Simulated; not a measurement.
Crystal: PIr2.

```
CELL_PARAMETERS angstrom
0.00000 2.76750 2.76750
2.76750 0.00000 2.76750
2.76750 2.76750 0.00000
ATOMIC_POSITIONS crystal
Ir 0.75000 0.75000 0.75000
Ir 0.25000 0.25000 0.25000
P 0.00000 0.00000 0.00000
```

Base run:

* Program: an electronic-structure code
* Functional: LDA
* Potentials or basis: all-electron LAPW, scalar-relativistic
* Cutoff: 264 eV
* Density cutoff: 1055 eV
* Basis error allowed: 0.002 eV/atom
* k mesh: 8 × 8 × 8
* Occupations: fermi-dirac, width 0.05 eV
* Spin: no spin polarisation

Its results: pressure -4.8 GPa.

Task: The run is repeated on the same cell with these changes: functional from LDA to PBEsol. What comes out?

Result: Pressure -0.2 GPa.

PBEsol binds less tightly than LDA, so the same cell stands under more pressure.

Not every run made on this cell is shown here.

Wall times with 3 atoms in the input: PBEsol band structure, 6.8 s; LDA band structure, 7.6 s. They ran on 2 threads of AMD EPYC 9R45 (Zen 5). Each time covers all that its run computed. The hosts were shared, and the program was a development build.
